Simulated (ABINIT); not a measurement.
NiO2 in ABINIT: the effect of Hubbard term

Crystal: NiO2.

```
CELL_PARAMETERS angstrom
2.79878 0.00000 0.00000
-1.39939 2.42382 0.00000
0.00000 0.00000 4.61827
ATOMIC_POSITIONS crystal
Ni 0.00000 0.00000 0.50000
O 0.33333 0.66667 0.29396
O 0.66667 0.33333 0.70604
```

The cell comes from a database or a generator and needn't be the stable form of this composition.

Alike in all runs:

* Program: ABINIT 10.8.3 (patched build)
* Task: single point
* Functional: PBEsol
* Potentials or basis: JTH PAW PBE v2.0
* Cutoff: 1116 eV
* k mesh: 7 × 7 × 4
* Occupations: fermi-dirac, width 0.05 eV
* Spin: collinear spin, ferromagnetic start
* Starting moments: [1.0, 0.0, 0.0] μB
* Double counting (usepawu): 1
* Fine-grid cutoff: 1714.32 eV

```tsv
Hubbard term	gap on the mesh (eV)	pressure (GPa)	largest force (eV/Å)
Ni d U = 0 eV	0.89	-3.9	0.43
Ni d U = 2 eV	?	?	?
Ni d U = 4 eV	1.46	-4.4	0.38
Ni d U = 6 eV	1.53	-4.6	0.37
```

Problem. What does the run with Hubbard term Ni d U = 2 eV give?

Solution. gap on the mesh 1.27 eV; pressure -4.2 GPa; largest force 0.40 eV/Å.

Worked out: A straight line through the other rows of the gap on the mesh, of slope 0.112 eV per eV, gives 1.14 eV, against the run's 1.27. A straight line through the other rows of the pressure, of slope -0.118 GPa per eV, gives -4.1 GPa, against the run's -4.2. A straight line through the other rows of the largest force, of slope -0.0104 eV/Å per eV, gives 0.41 eV/Å, against the run's 0.40.

Caveats: the PAW data sets were made with another functional, which shifts forces and pressure a little; an odd mesh through Γ misses points on the zone boundary, where band edges often lie.

Cost: 4 timed runs behind this (PBEsol+U single point; inputs of 3 atoms) took 3 to 4.5 min of wall time each, on one thread of AMD EPYC 7R43 (Zen 3). Launch command: `abinit run.abi > log 2>&1`. The hosts were shared, so the times are rough.
